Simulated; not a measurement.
Theory: DFT PBE, scalar-relativistic, plane waves, PAW. Settings: cutoff 420 eV, Γ-centred meshes spaced at most about 0.3 Å⁻¹, and about 0.25 Å⁻¹ or finer for metals (2π included), Gaussian smearing. No spin polarisation in the final relaxations.

These are static total energies at zero pressure. Lower structures may exist.

Question: Order these relaxed structures of Al₃Cu₂ by energy, lowest first, with the energy over the lowest of them.
A.

```
Al Cu
1.0
     4.65621    0.00000    0.00000
    -2.32810    4.03239    0.00000
     0.00000    0.00000    4.86413
Al Cu
3 2
Direct
  0.33333 0.66667 0.00000
  0.66667 0.33333 0.00000
  0.00000 0.00000 0.00000
  0.33333 0.66667 0.50000
  0.66667 0.33333 0.50000
```

B.

```
Al Cu
1.0
     4.14265    0.00000    0.00000
    -2.07133    3.58764    0.00000
     0.00000    0.00000    5.04027
Al Cu
3 2
Direct
  0.00000 0.00000 0.00000
  0.33333 0.66667 0.35119
  0.66667 0.33333 0.64881
  0.33333 0.66667 0.84018
  0.66667 0.33333 0.15982
```

C.

```
Al Cu
1.0
     4.48380    0.00000    0.00000
     0.00000    4.68364    0.00000
     0.00000    0.00000    5.09558
Al Cu
3 2
Cartesian
  2.2419 0.0000 1.2588
  2.2419 0.0000 3.8368
  0.0000 0.0000 2.5478
  0.0000 0.0000 0.0000
  0.0000 2.3418 2.5478
```

D.

```
Al Cu
1.0
     4.65277    0.00000    0.00000
     0.00000    4.65277    0.00000
     0.00000    0.00000    4.72405
Al Cu
3 2
Direct
  0.50000 0.50000 0.00000
  0.00000 0.50000 0.50000
  0.50000 0.00000 0.50000
  0.00000 0.50000 0.00000
  0.50000 0.00000 0.00000
```

Answer: B (0 meV/atom), A (603 meV/atom), D (617 meV/atom), C (635 meV/atom). Forms: B P-3m1; A P6/mmm; D P4/mmm; C Pmmm. Counting all near atoms (those within 1.25 times the shortest distance at each site; a plus sign parts nearer from farther groups; a slash parts the counts of unlike sites): B has Al 11/6+6, Cu 8+3; A has Al 6/2+6, Cu 2+3; D has Al 2/4, Cu 4; C has Al 6/8, Cu 2/6.

For metals, differences of a few meV/atom aren't resolved. The P-3m1 cell at 15.0 Å³/atom was relaxed from a Materials Project cell. Cells relaxed within their symmetry can be saddle points. Some types were kept out of the candidates beforehand, so the set may lack a known form.

Timing: 4 of the runs behind this (PBE cell relaxation; inputs of 5 atoms) took 35 to 60 s of wall time each, on one thread of Intel Xeon Platinum 8488C (Sapphire Rapids). Launch command: `dft run input.yaml --threads 1 --pin off --max-ram 2560MiB --backend cpu --events-out ev --progress --plain --runs-dir out`. The hosts were shared with other jobs. The program was a development build.
